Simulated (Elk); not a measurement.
## CdSe (Cadmoselite): band structure with TB-mBJ

**Measured values to compare with.**

A printed reference work, data compilation reports, for a bulk crystal of CdSe at 2 K: band gap 1.841 eV.

Crystal: CdSe (Cadmoselite).

```
CELL_PARAMETERS angstrom
4.30000 0.00000 0.00000
-2.15000 3.72391 0.00000
0.00000 0.00000 7.02000
ATOMIC_POSITIONS crystal
Cd 0.66667 0.33333 0.50000
Cd 0.33333 0.66667 0.00000
Se 0.66667 0.33333 0.88500
Se 0.33333 0.66667 0.38500
```

- Program: Elk 11.2.3 (patched build)
- Task: band structure
- Functional: TB-mBJ
- Potentials or basis: APW+lo
- rgkmax: 8
- k mesh: 7 × 7 × 4
- Occupations: fermi-dirac, width 0.05 eV
- Spin: no spin polarisation
- Band path: G-M-K-G-A-L-H-A
- tasks: [0, 21]
- Muffin-tin radii: Se 2.22, Cd 2.4 bohr
- gmaxvr: 14
- lmaxapw: 10
- lmaxo: 10
- nrmtscf: 1.5
- nempty: 8
- epsengy: 1e-05
- maxscl: 120
- mixtype: 1
- beta0: 0.15
- metagga: yes

| Quantity | Value |
| --- | --- |
| Band gap on the k mesh | 2.14 eV, direct |
| Band gap along the path | 2.14 eV, direct |

Levels at the corners of the path, in eV from the valence-band top:
```csv
point,band 30,band 31,band 32,band 33,band 34,band 35,band 36,band 37,band 38,band 39
Γ,-0.63,-0.63,-0.02,0.00,0.00,2.14,3.31,6.76,6.76,7.00
M,-3.22,-2.28,-1.65,-1.08,-0.73,4.27,4.28,5.59,7.12,7.33
K,-3.31,-2.73,-1.59,-1.59,-1.58,5.23,5.68,5.68,7.74,7.74
Γ,-0.63,-0.63,-0.02,0.00,0.00,2.14,3.31,6.76,6.76,7.00
A,-2.17,-0.32,-0.32,-0.32,-0.32,3.52,3.52,6.73,6.73,7.04
L,-3.73,-1.22,-1.22,-1.15,-1.15,4.06,4.06,5.60,5.60,8.76
H,-3.61,-2.20,-2.20,-0.95,-0.95,4.80,4.80,6.73,6.73,7.06
A,-2.17,-0.32,-0.32,-0.32,-0.32,3.52,3.52,6.73,6.73,7.04
```

Run time: 7.4 min on 4 threads of Arm Neoverse V2 (shared host), peak memory 0.98 GiB.

Measured gap of CdSe: 1.841 eV (2 K; a printed reference work, data compilation). This calculation gives 2.14 eV (+0.30 eV). Spin-orbit coupling on Cd, Se is left out. The value is that of TB-mBJ, without temperature or zero-point motion.

Caveat: this is a model potential without an energy functional, so only levels have meaning; some core charge leaks from the spheres.
